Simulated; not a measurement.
# VH2: substituted relatives

Aim: put other elements on the sites of VH2 (V → Ti), relax each crystal within the symmetry of the start, and see how size, gap and stability follow.

Computed with an electronic-structure code (DFT r2SCAN, scalar-relativistic, plane waves, PAW, unless a step's input says otherwise).

### Step 1. The structure to begin with

Symmetry: Fm-3m, No. 225, cubic system. The conventional cell has a = 4.271 Å, b = 4.271 Å, c = 4.271 Å, α = 90.00°, β = 90.00°, γ = 90.00°. V (site symmetry m-3m) has 8 H at 1.85 Å as nearest neighbours. Around H (site symmetry -43m) lie 4 V at 1.85 Å.

Coordinates:

```cif
data_structure
_symmetry_space_group_name_H-M 'Fm-3m'
_symmetry_Int_Tables_number 225
_cell_length_a 4.2710
_cell_length_b 4.2710
_cell_length_c 4.2710
_cell_angle_alpha 90.000
_cell_angle_beta 90.000
_cell_angle_gamma 90.000
_cell_volume 77.91
loop_
_atom_site_label
_atom_site_type_symbol
_atom_site_symmetry_multiplicity
_atom_site_Wyckoff_symbol
_atom_site_fract_x
_atom_site_fract_y
_atom_site_fract_z
_atom_site_occupancy
V1 V 4 a 0.00000 0.00000 0.00000 1
H1 H 8 c 0.25000 0.75000 0.75000 1
```

The structure comes from the Crystallography Open Database.

### Step 2. Quick check of gap, pressure and forces

input.yaml

```yaml
crystal:
  lattice:
    - [0.0, 2.1355, 2.1355]
    - [2.1355, 0.0, 2.1355]
    - [2.1355, 2.1355, 0.0]
  atoms:
    - { symbol: V, position: [0.0, 0.0, 0.0], spin: 2.0 }
    - { symbol: H, position: [0.25, 0.25, 0.25] }
    - { symbol: H, position: [0.75, 0.75, 0.75] }
basis:
  ecutwfc: 500
kpoints:
  mp_grid: { grid: [8, 8, 8] }
hamiltonian:
  xc: r2scan
scf:
  occupations: { method: gaussian, width: 0.1 }
  lower_state_search: "off"
output:
  forces: true
  stress: true
  eigenvalues: true
  populations: true
magnetization:
  spin_polarized: true
```

The run is started by

```
$ dft run input.yaml --threads 1 --pin off --max-ram 2560MiB --backend cpu --events-out ev --progress --plain --runs-dir out
```

Standard output, shortened:

```text
Warning: RAYON_NUM_THREADS=1 ignored (pool sized by the plan → 1); use --threads N
[...]
Pseudopotentials: kind: paw
Pseudopotential: V, paw, valence charge 13, recommended cutoff 500 eV (meta_gga), V.paw
Pseudopotential: H, paw, valence charge 1, recommended cutoff 500 eV (meta_gga), H.paw
Functional definition: r2SCAN
[...]
Crystal: 3 atoms, lattice volume = 19.477 Å³
Basis set: ecut = 500 eV, 531 PW (Γ), exchange–correlation on 96×96×96 points (64 copies of the dense FFT grid, shifted against one another)
Bands: 13, of which v1, the nominal top of the filled ones, is band 8 counted from 1 (7 counted from 0)
Symmetry: 48 space group operations
Space group: Fm-3m (ITA 225), of the structure as read, at distance tolerance 2.7e-5 Å
[...]
  atom   1  V     -0.00000000     0.00000000    -0.00000000
  atom   2  H      0.00000000    -0.00000000     0.00000000
  atom   3  H      0.00000000     0.00000000    -0.00000000
[...]
--- Stress (GPa, compression-positive) ---
       -2.309003      -0.000000      -0.000000
        0.000000      -2.309003      -0.000000
        0.000000       0.000000      -2.309003
  P = ⅓ Tr σ = -2.3090 GPa (-23.090 kbar)
--- Band table (eV; the first three rows and the last of 58) ---
  k-point 0 ↑: bands = ["-54.7121", "-27.2952", "-27.2952", "-27.2952", "1.0134", "11.8655", "11.8655", "11.8655", "12.8235", "12.8235", "13.9799", "29.8678", "30.8311"]
[...]
--- Löwdin populations: 3 sites ---
  site symbol       q [e]    m [muB]
     0      V     12.4059     1.3786
     1      H      1.2469    -0.0305
     2      H      1.2469    -0.0305
  spilling = 0.006688 (of n_electrons = 15.000000)
```

It took 5.5 s on 1 thread of Arm Neoverse V2, shared host; peak memory 0.33 GiB.

Per atom:

| atom | moment in the atom's sphere (μB) | Löwdin electrons |
| --- | --- | --- |
| V1 | 0.95 | 12.41 |
| H2 | 0.00 | 1.25 |
| H3 | 0.00 | 1.25 |

From the probe: pressure -2.3 GPa, largest force 0.00 eV/Å, gap on this mesh none (metal). The gap decides the next run's mesh: 16×16×16 points.

### Step 3. Relaxing cell and atoms

input.yaml

```yaml
crystal:
  lattice:
    - [0.0, 2.1355, 2.1355]
    - [2.1355, 0.0, 2.1355]
    - [2.1355, 2.1355, 0.0]
  atoms:
    - { symbol: V, position: [0.0, 0.0, 0.0], spin: 1.04 }
    - { symbol: H, position: [0.25, 0.25, 0.25] }
    - { symbol: H, position: [0.75, 0.75, 0.75] }
basis:
  ecutwfc: 500
kpoints:
  mp_grid: { grid: [16, 16, 16] }
hamiltonian:
  xc: r2scan
scf:
  occupations: { method: gaussian, width: 0.1 }
output:
  forces: true
  stress: true
  eigenvalues: true
  populations: true
magnetization:
  spin_polarized: true
relax:
  adjacent_minimum: "off"
  f_tol: 0.005
  max_steps: 80
  cell: { stress_tol: 0.05 }
```

The run is started by

```
$ dft run input.yaml --threads 1 --pin off --max-ram 2560MiB --backend cpu --events-out ev --progress --plain --runs-dir out
```

Standard output:

```text
Warning: RAYON_NUM_THREADS=1 ignored (pool sized by the plan → 1); use --threads N
Engine: dft, aarch64-unknown-linux-gnu
[... 4 set-up lines as earlier in the session ...]
  parameter k0 = 0.174
  parameter k1 = 0.065
  parameter a1 = 4.9479
  exchange = r2scan_x(k0 = k0, k1 = k1, a1 = a1)
  correlation = r2scan_c
Crystal: 3 atoms, lattice volume = 19.477 Å³
Basis set: ecut = 500 eV, 531 PW (Γ), exchange–correlation on 96×96×96 points (64 copies of the dense FFT grid, shifted against one another)
Bands: 13, of which v1, the nominal top of the filled ones, is band 8 counted from 1 (7 counted from 0)
[... 2 set-up lines as earlier in the session ...]
Magnetic group: BNS 225.116 (UNI 1618), of the structure as read, at distance tolerance 2.7e-5 Å
k-points: 145 of 4096
Non-local potential: V, projectors of the file, l = 0: 3, l = 1: 2, l = 2: 3, l = 3: 1
Non-local potential: H, projectors of the file, l = 0: 2, l = 1: 1
PAW form: soft (Blöchl's): semilocal exchange-correlation on the pseudo side does not see the compensation charge
PAW frozen core: V, regenerated for the run's functional (the file was generated under x = pbe(κ = 0.804, μ = 0.2195149727645171), c = pbe(β = 0.06672455060314922))
PAW one-centre angular grid: V, 590 points (default); XC on 160 Gauss nodes
PAW one-centre angular grid: H, 302 points (default); XC on 160 Gauss nodes
Initial density: superposition of atomic densities (chi_scale 0.1, normalization cell, long waves kept (reshape's long-wave potential 0.00 eV rms))
Starting moments: Σ|m| = 1.04 μB on 1 of 3 sites
Initial wavefunctions: pseudopotential atomic-orbital guess
Functional: x = r2scan, c = r2scan; τ floored in thin density (d = 2e-4 eV/Å³)
SCF iter   1: F=—  HF=-2950.828725 eV  |F-HF|=—  |Δ(HF+E_count)|=         —  Δρ=8.48e-2 (↑8.48e-2 ↓6.15e-2)  dr2=3.68e0  dr2_τ=1.85e-2  dr2_m=5.58e-2  M=0.772 μB ∫|m|=0.801 μB  β_m=1.00  ethr=3.10e-3  ⟨swp⟩=4.2  Hψ=17775  notcnv=0
Mixer restart at iter 1: flushing history
preconditioner: auto → none  [metal: Δε(μ)=0.019 eV  Ē_g=10.624 eV  σ=0.100 eV  W_gap=0.11  n_scr=8 (ndim 8)  ℏωp=22.3 eV  f_vac=0.000  D(μ)=1.39/eV (n_scr^D=14)  sad-step TF]
SCF iter   2: F=—  HF=-2949.704463 eV  |F-HF|=—  |Δ(HF+E_count)|=    1.12e0  Δρ=4.37e-2 (↑4.05e-2 ↓4.37e-2)  dr2=1.27e0  dr2_τ=3.01e-3  dr2_m=2.01e-3  M=0.759 μB ∫|m|=0.810 μB  β_m=0.54  ethr=3.10e-3  ⟨swp⟩=3.0  Hψ=9378  notcnv=0  defer=326  κ⁻¹=1.0e0(r=1)
SCF iter   3: F=—  HF=-2949.315944 eV  |F-HF|=—  |Δ(HF+E_count)|=   3.89e-1  Δρ=2.27e-2 (↑2.27e-2 ↓1.09e-2)  dr2=7.41e-2  dr2_τ=2.83e-3  dr2_m=2.30e-2  M=0.758 μB ∫|m|=0.823 μB  β_m=1.00  ethr=3.10e-3  ⟨swp⟩=2.5  Hψ=6842  notcnv=0  defer=326  κ⁻¹=2.1e-2(r=2)
SCF iter   4: F=—  HF=-2949.521831 eV  |F-HF|=—  |Δ(HF+E_count)|=         —  Δρ=6.57e-3 (↑6.47e-3 ↓6.57e-3)  dr2=1.37e-2  dr2_τ=2.60e-4  dr2_m=1.86e-3  M=0.715 μB ∫|m|=0.763 μB  β_m=1.00  ethr=4.94e-4  ⟨swp⟩=3.0  Hψ=9408  notcnv=0  defer=310
Mixer restart at iter 4: flushing history
SCF iter   5: F=—  HF=-2949.568211 eV  |F-HF|=—  |Δ(HF+E_count)|=   4.64e-2  Δρ=4.77e-3 (↑4.77e-3 ↓4.43e-3)  dr2=8.11e-3  dr2_τ=1.75e-4  dr2_m=3.09e-4  M=0.701 μB ∫|m|=0.745 μB  β_m=1.00  ethr=9.11e-5  ⟨swp⟩=2.0  Hψ=4751  notcnv=0  defer=310  κ⁻¹=1.0e0(r=1)
SCF iter   6: F=—  HF=-2949.609891 eV  |F-HF|=—  |Δ(HF+E_count)|=   4.17e-2  Δρ=3.75e-3 (↑3.75e-3 ↓2.44e-3)  dr2=4.02e-3  dr2_τ=7.86e-5  dr2_m=1.10e-4  M=0.702 μB ∫|m|=0.743 μB  β_m=1.00  ethr=5.41e-5  ⟨swp⟩=2.9  Hψ=6779  notcnv=0  defer=310  κ⁻¹=9.9e-2(r=2)
SCF iter   7: F=—  HF=-2949.638966 eV  |F-HF|=—  |Δ(HF+E_count)|=   2.91e-2  Δρ=2.59e-3 (↑2.59e-3 ↓1.75e-3)  dr2=5.89e-4  dr2_τ=3.29e-5  dr2_m=4.28e-4  M=0.747 μB ∫|m|=0.786 μB  β_m=1.00  ethr=2.68e-5  ⟨swp⟩=2.0  Hψ=7067  notcnv=0  defer=310  κ⁻¹=6.7e-3(r=3)
SCF iter   8: F=—  HF=-2949.640209 eV  |F-HF|=—  |Δ(HF+E_count)|=   1.24e-3  Δρ=2.47e-3 (↑2.47e-3 ↓1.70e-3)  dr2=4.68e-4  dr2_τ=2.96e-5  dr2_m=4.15e-4  M=0.765 μB ∫|m|=0.804 μB  β_m=1.00  ethr=3.92e-6  ⟨swp⟩=1.0  Hψ=3807  notcnv=0  defer=310  κ⁻¹=6.3e-4(r=4)
SCF iter   9: F=—  HF=-2949.643381 eV  |F-HF|=—  |Δ(HF+E_count)|=   3.17e-3  Δρ=1.85e-3 (↑1.85e-3 ↓1.75e-3)  dr2=1.45e-4  dr2_τ=1.99e-5  dr2_m=4.18e-4  M=0.895 μB ∫|m|=0.942 μB  β_m=1.00  ethr=3.12e-6  ⟨swp⟩=2.0  Hψ=6563  notcnv=0  defer=310  κ⁻¹=2.1e-5(r=5)
SCF iter  10: F=—  HF=-2949.644096 eV  |F-HF|=—  |Δ(HF+E_count)|=   7.15e-4  Δρ=2.02e-3 (↑2.02e-3 ↓1.56e-3)  dr2=1.41e-4  dr2_τ=2.14e-5  dr2_m=4.30e-4  M=0.970 μB ∫|m|=1.021 μB  β_m=1.00  ethr=9.66e-7  ⟨swp⟩=2.0  Hψ=6116  notcnv=0  defer=310  κ⁻¹=1.7e-5(r=6)
SCF iter  11: F=—  HF=-2949.645962 eV  |F-HF|=—  |Δ(HF+E_count)|=   1.87e-3  Δρ=2.33e-3 (↑2.33e-3 ↓1.55e-3)  dr2=1.82e-4  dr2_τ=2.68e-5  dr2_m=5.62e-4  M=1.149 μB ∫|m|=1.212 μB  β_m=1.00  ethr=9.43e-7  ⟨swp⟩=2.4  Hψ=6475  notcnv=0  defer=310  κ⁻¹=1.5e-5(r=7)
SCF iter  12: F=—  HF=-2949.641001 eV  |F-HF|=—  |Δ(HF+E_count)|=   4.96e-3  Δρ=3.79e-3 (↑3.79e-3 ↓1.23e-3)  dr2=1.51e-3  dr2_τ=5.28e-5  dr2_m=8.99e-4  M=0.722 μB ∫|m|=0.759 μB  β_m=1.00  ethr=9.43e-7  ⟨swp⟩=3.0  Hψ=8980  notcnv=0  defer=320  κ⁻¹=1.4e-5(r=8)
SCF iter  13: F=—  HF=-2949.641801 eV  |F-HF|=—  |Δ(HF+E_count)|=   8.00e-4  Δρ=1.07e-2 (↑8.53e-3 ↓1.07e-2)  dr2=1.38e-3  dr2_τ=6.18e-4  dr2_m=1.62e-2  M=1.453 μB ∫|m|=1.546 μB  β_m=1.00  ethr=9.43e-7  ⟨swp⟩=3.5  Hψ=9860  notcnv=0  defer=319  κ⁻¹=3.0e-6(r=8)
SCF iter  14: F=—  HF=-2949.646844 eV  |F-HF|=—  |Δ(HF+E_count)|=   5.04e-3  Δρ=6.55e-4 (↑2.71e-4 ↓6.55e-4)  dr2=6.38e-5  dr2_τ=1.73e-6  dr2_m=2.43e-5  M=1.269 μB ∫|m|=1.340 μB  β_m=1.00  ethr=9.43e-7  ⟨swp⟩=2.8  Hψ=8638  notcnv=0  defer=317  κ⁻¹=2.8e-6(r=8)
SCF iter  15: F=—  HF=-2949.646761 eV  |F-HF|=—  |Δ(HF+E_count)|=   8.30e-5  Δρ=1.57e-3 (↑1.57e-3 ↓1.30e-3)  dr2=2.26e-5  dr2_τ=1.38e-5  dr2_m=3.58e-4  M=1.185 μB ∫|m|=1.251 μB  β_m=1.00  ethr=4.25e-7  ⟨swp⟩=2.1  Hψ=6108  notcnv=0  defer=314  κ⁻¹=2.6e-6(r=8)
SCF iter  16: F=—  HF=-2949.646973 eV  |F-HF|=—  |Δ(HF+E_count)|=   2.12e-4  Δρ=1.08e-3 (↑1.08e-3 ↓1.01e-3)  dr2=7.56e-6  dr2_τ=7.22e-6  dr2_m=1.88e-4  M=1.210 μB ∫|m|=1.277 μB  β_m=1.00  ethr=1.51e-7  ⟨swp⟩=2.0  Hψ=6030  notcnv=0  defer=314  κ⁻¹=7.6e-6(r=8)
SCF iter  17: F=—  HF=-2949.647092 eV  |F-HF|=—  |Δ(HF+E_count)|=   1.19e-4  Δρ=1.31e-4 (↑8.42e-5 ↓1.31e-4)  dr2=9.57e-7  dr2_τ=7.10e-8  dr2_m=1.87e-6  M=1.259 μB ∫|m|=1.330 μB  β_m=1.00  ethr=5.04e-8  ⟨swp⟩=3.0  Hψ=6726  notcnv=0  defer=324  κ⁻¹=7.0e-7(r=8)
SCF iter  18: F=—  HF=-2949.646992 eV  |F-HF|=—  |Δ(HF+E_count)|=   1.01e-4  Δρ=9.02e-4 (↑9.02e-4 ↓8.44e-4)  dr2=3.10e-6  dr2_τ=5.07e-6  dr2_m=1.33e-4  M=1.218 μB ∫|m|=1.286 μB  β_m=1.00  ethr=6.38e-9  ⟨swp⟩=3.0  Hψ=7150  notcnv=0  defer=315  κ⁻¹=5.9e-7(r=8)
SCF iter  19: F=—  HF=-2949.647091 eV  |F-HF|=—  |Δ(HF+E_count)|=   9.92e-5  Δρ=1.03e-4 (↑1.03e-4 ↓7.88e-5)  dr2=1.64e-7  dr2_τ=5.77e-8  dr2_m=1.44e-6  M=1.252 μB ∫|m|=1.323 μB  β_m=1.00  ethr=6.38e-9  ⟨swp⟩=3.0  Hψ=7124  notcnv=0  defer=324  κ⁻¹=2.6e-8(r=8)
SCF iter  20: F=—  HF=-2949.647090 eV  |F-HF|=—  |Δ(HF+E_count)|=   6.44e-7  Δρ=1.57e-4 (↑1.30e-4 ↓1.57e-4)  dr2=2.47e-7  dr2_τ=1.38e-7  dr2_m=3.62e-6  M=1.250 μB ∫|m|=1.320 μB  β_m=1.00  ethr=1.09e-9  ⟨swp⟩=2.0  Hψ=6215  notcnv=0  defer=323  κ⁻¹=2.9e-8(r=8)
SCF iter  21: F=—  HF=-2949.647091 eV  |F-HF|=—  |Δ(HF+E_count)|=   4.24e-7  Δρ=1.54e-4 (↑1.47e-4 ↓1.54e-4)  dr2=1.11e-7  dr2_τ=1.49e-7  dr2_m=3.95e-6  M=1.250 μB ∫|m|=1.320 μB  β_m=1.00  ethr=1.09e-9  ⟨swp⟩=2.1  Hψ=5291  notcnv=0  defer=323  κ⁻¹=8.4e-8(r=8)
SCF iter  22: F=—  HF=-2949.647093 eV  |F-HF|=—  |Δ(HF+E_count)|=   1.99e-6  Δρ=1.19e-5 (↑1.19e-5 ↓1.16e-5)  dr2=1.16e-9  dr2_τ=9.25e-10  dr2_m=2.34e-8  M=1.256 μB ∫|m|=1.327 μB  β_m=1.00  ethr=7.43e-10  ⟨swp⟩=3.0  Hψ=6788  notcnv=0  defer=323  κ⁻¹=1.0e-7(r=8)
SCF iter  23: F=-2949.647093 eV  HF=-2949.647093 eV  |F-HF|=1.16e-8  |Δ(HF+E_count)|=   2.62e-8  Δρ=4.57e-6 (↑3.47e-6 ↓4.57e-6)  dr2=5.31e-10  dr2_τ=1.20e-10  dr2_m=2.79e-9  M=1.255 μB ∫|m|=1.327 μB  ethr=7.72e-12  ⟨swp⟩=4.9  Hψ=15641  notcnv=0
SCF 1 converged in 23 iterations: F = -2949.647093 eV  dr2 = 5.31e-10
relax step   1: F+E_penalty+E_count = -2949.64709259 eV  Δ(F+E_penalty+E_count) = +0.000e0 eV  max|allowed force component| = 3.855e-19 eV/Å  Δτ_max = 0.0000 Å  P = -2.231 GPa  Ω = 19.477 Å³  (23 SCF iters, dr2 threshold 1.00e-7 eV, accepted)
[... from here on, the SCF cycles and remarks between the steps are left out ...]
relax step   2: F+E_penalty+E_count = -2949.65243077 eV  Δ(F+E_penalty+E_count) = -5.338e-3 eV  max|allowed force component| = 1.108e-18 eV/Å  Δτ_max = 0.0000 Å  P = -4.014 GPa  Ω = 19.182 Å³  energy of the carried Pulay correction = +2.074e-4 eV  (21 SCF iters, dr2 threshold 3.00e-7 eV, accepted)
relax step   3: F+E_penalty+E_count = -2949.66780600 eV  Δ(F+E_penalty+E_count) = -1.538e-2 eV  max|allowed force component| = 2.698e-18 eV/Å  Δτ_max = 0.0000 Å  P = -1.594 GPa  Ω = 18.521 Å³  energy of the carried Pulay correction = +6.842e-4 eV  (30 SCF iters, dr2 threshold 3.00e-7 eV, accepted)
relax step   4: F+E_penalty+E_count = -2949.66690375 eV  Δ(F+E_penalty+E_count) = +9.023e-4 eV  max|allowed force component| = 2.337e-18 eV/Å  Δτ_max = 0.0000 Å  P = +2.613 GPa  Ω = 18.110 Å³  energy of the carried Pulay correction = +9.891e-4 eV  (13 SCF iters, dr2 threshold 3.00e-7 eV, rejected (line search))
relax step   5: F+E_penalty+E_count = -2949.66872980 eV  Δ(F+E_penalty+E_count) = -9.238e-4 eV  max|allowed force component| = 1.446e-18 eV/Å  Δτ_max = 0.0000 Å  P = -0.033 GPa  Ω = 18.364 Å³  energy of the carried Pulay correction = +8.005e-4 eV  (19 SCF iters, accepted)
relax step   6: F+E_penalty+E_count = -2949.66804837 eV  Δ(F+E_penalty+E_count) = +6.814e-4 eV  max|allowed force component| = 4.240e-18 eV/Å  Δτ_max = 0.0000 Å  P = -0.063 GPa  Ω = 18.364 Å³  stress off target by 6.29e-2 GPa  SCF on the basis re-selected at this cell (its energy is not comparable with the rows above)  (9 SCF iters)
relax step   7: F+E_penalty+E_count = -2949.66805437 eV  Δ(F+E_penalty+E_count) = -5.995e-6 eV  max|allowed force component| = 1.590e-18 eV/Å  Δτ_max = 0.0000 Å  P = +0.001 GPa  Ω = 18.357 Å³  energy of the carried Pulay correction = +4.774e-6 eV  (8 SCF iters, dr2 threshold 9.89e-9 eV, accepted)
relax step   8: F+E_penalty+E_count = -2949.66804503 eV  Δ(F+E_penalty+E_count) = +9.338e-6 eV  max|allowed force component| = 2.217e-18 eV/Å  Δτ_max = 0.0000 Å  P = +0.001 GPa  Ω = 18.357 Å³  stress off target by 7.70e-4 GPa  SCF on the basis re-selected at this cell (its energy is not comparable with the rows above)  (5 SCF iters)
basis re-selected at this cell: Δ(F+E_penalty+E_count) = +9.338e-6 eV, ΔP = +0.000 GPa vs the last step (what re-selecting the basis moved, of the pressure what is left beyond the Pulay correction that the steps carried, after the strain that the cell walked since its last selection, with what the two solves' SCF thresholds leave and, on support functions, any second-order correction that the steps lacked; it is no measure of the basis error at this ecutwfc). This SCF's stress stands 7.70e-4 GPa from its target on what of the cell is left free (relax.cell.stress_tol is 5.00e-2 GPa) and its largest allowed force component is 2.22e-18 eV/Å (relax.f_tol is 5.00e-3 eV/Å): within both
SCF converged after 5 iterations
Stability not checked: this state was not tested for a lower state beside it, because the mixer in use, unlike msr1, does not test its closes by its own steps (another_mixer; see scf.mixing.algorithm and scf.lower_state_search)
Magnetization: 0.0000 μB (7.5000 up, 7.5000 down)
Absolute magnetization: 0.0000 μB (∫|ρ↑−ρ↓|, with the PAW one-centre terms)
Spin contamination: 0.0000 ħ² per cell (⟨S²⟩ above its minimum at these occupations)
Per-site moments (μB) at R_I (Å): [(1.4383639107709947e-5, 0.7479633420633103), (-2.3903497190388047e-8, 0.7479633420633104), (-2.3903497265456948e-8, 0.7479633420633103)]
Free energy (F): -2949.668045 eV
Harris-Foulkes:  -2949.668045 eV  (|F-HF|=8.19e-12)
Internal energy: -2949.661526 eV  (E = F + TS)
E sigma→0 (E₀):  -2949.664785 eV
Entropy (-TS):   -0.006519 eV (-2.173 meV/atom)
Fermi energy:    14.092515 eV
--- Per-component energies (eV) ---
  E_band       = -195.939655
  E_kinetic    = 367.886470
  E_local      = -1048.202184  (includes V_loc(G=0)·N_el)
  E_nonlocal   = -42.313557
  E_hartree    = 466.336575
  E_xc         = -146.442437
  E_vxc        = -212.141438  (∫ρ·V_xc dr)
  E_paw        = -1123.218584  (= ΣΔE_a)
  E_vpaw       = -207.472331  (= ΣTr[D̂ρ^β])
  E_aug_tail   = -0.000833  (compensation charges beyond the density's cutoff)
  E_vtau       = 13.631032  (kinetic-family band-sum trace: ∫τ·v_τ [+ j·A + Jᵃ·Aᵃ] dr)
  E_ewald      = -1423.441194
  E_core_change = -0.265781  (= ΣΔE_core)
  E_smearing   = -0.006519  (= −TS)
  E_closure    = -0.000000  (closes the sum)
  Σ components = -2949.668045   (vs F -2949.668045, Δ=0.00e0)
--- Forces (eV/Å), atoms counted from 1 ---
  atom   1  V     -0.00000000     0.00000000     0.00000000
  atom   2  H      0.00000000    -0.00000000    -0.00000000
  atom   3  H     -0.00000000     0.00000000     0.00000000
  max |Σ_I F_I| component: 1.73e-18 eV/Å
--- Stress (GPa, compression-positive) ---
        0.000770      -0.000000      -0.000000
       -0.000000       0.000770      -0.000000
        0.000000      -0.000000       0.000770
  P = ⅓ Tr σ = 0.0008 GPa (0.008 kbar)
--- Band table (eV; the first three rows and the last of 290) ---
  k-point 0 ↑: bands = ["-53.1580", "-25.6793", "-25.6793", "-25.6793", "1.6600", "13.0508", "13.0508", "13.0508", "14.8930", "14.8930", "14.9832", "31.1309", "32.6395"]
  k-point 1 ↑: bands = ["-53.1556", "-25.6958", "-25.6814", "-25.6814", "1.7717", "12.4048", "13.0945", "13.0945", "14.8681", "14.8681", "15.6928", "29.8665", "32.5418"]
  k-point 2 ↑: bands = ["-53.1488", "-25.7425", "-25.6872", "-25.6872", "2.0987", "11.3588", "13.2083", "13.2083", "14.8151", "14.8151", "16.9039", "28.0734", "31.7916"]
  k-point 144 ↓: bands = ["-53.0743", "-25.9554", "-25.9554", "-25.8234", "7.3477", "7.3477", "11.1969", "14.4447", "15.8881", "17.8031", "17.8031", "21.1042", "21.9776"]
--- Relaxed structure (6 steps of the walk, 5 accepted, 2 SCFs on fresh bases) ---
  F+E_penalty+E_count = -2949.66804503 eV   max|allowed force component| = 2.217e-18 eV/Å   (the final SCF, on the basis selected at the relaxed cell)
  cell:  # Å, volume = 18.3572 Å³
    - [4.203681927138861e-34, 2.093754360650785, 2.093754360650785]
    - [2.093754360650785, -6.846906169203448e-34, 2.093754360650785]
    - [2.093754360650785, 2.093754360650785, -1.0286282291407973e-33]
  atoms:
    - { symbol: V, position: [3.992719053594731e-34, -6.003230597827559e-34, -2.5041448602986943e-34] }
    - { symbol: H, position: [0.25, 0.25, 0.25] }
    - { symbol: H, position: [0.75, 0.75, 0.75] }
--- Löwdin populations: 3 sites ---
  site symbol       q [e]    m [muB]
     0      V     12.4611     0.0000
     1      H      1.2208    -0.0000
     2      H      1.2208    -0.0000
  spilling = 0.006486 (of n_electrons = 15.000000)
```

It took 2 min on 1 thread of Arm Neoverse V2, shared host; peak memory 0.44 GiB.

Relaxation path:

| step | E - E(step 1) (eV/cell) | largest force component (eV/Å) | pressure (GPa) | volume (Å³) |
| --- | --- | --- | --- | --- |
| 1 | 0.0000 | 0.0000 | -2.23 | 19.48 |
| 2 | -0.0053 | 0.0000 | -4.01 | 19.18 |
| 3 | -0.0207 | 0.0000 | -1.59 | 18.52 |
| 4 | -0.0198 | 0.0000 | 2.61 | 18.11 |
| 5 | -0.0216 | 0.0000 | -0.03 | 18.36 |
| 6 | -0.0210 | 0.0000 | -0.06 | 18.36 |
| 7 | -0.0210 | 0.0000 | 0.00 | 18.36 |
| 8 | -0.0210 | 0.0000 | 0.00 | 18.36 |

Step 1 is the start. Steps 6, 8 each repeat the geometry before them on a plane-wave basis chosen anew, so the energy can jump there without any move. Step 4 was tried and not accepted.

Lengths and angles in the start's conventional setting:

|  | before | after | change |
| --- | --- | --- | --- |
| a (Å) | 4.271 | 4.188 | -2.0 % |
| b (Å) | 4.271 | 4.188 | -2.0 % |
| c (Å) | 4.271 | 4.188 | -2.0 % |
| volume (Å³/atom) | 6.49 | 6.12 | -5.8 % |
| shortest distance (Å) | 1.849 | 1.813 | -2.0 % |
| space group (0.01 Å) | Fm-3m | Fm-3m | same |

Forces and stress were held to the start's 48 operations: a distortion of lower symmetry was not tested.

By site:

| atom | Löwdin electrons |
| --- | --- |
| V1 | 12.46 |
| H2 | 1.22 |
| H3 | 1.22 |

### Step 4. The substitution V → Ti

The start of TiH2: fractional positions of relaxed VH2, cell scaled by 1.019, a guess from tabulated radii.

(Continued in part 2 of 3.)
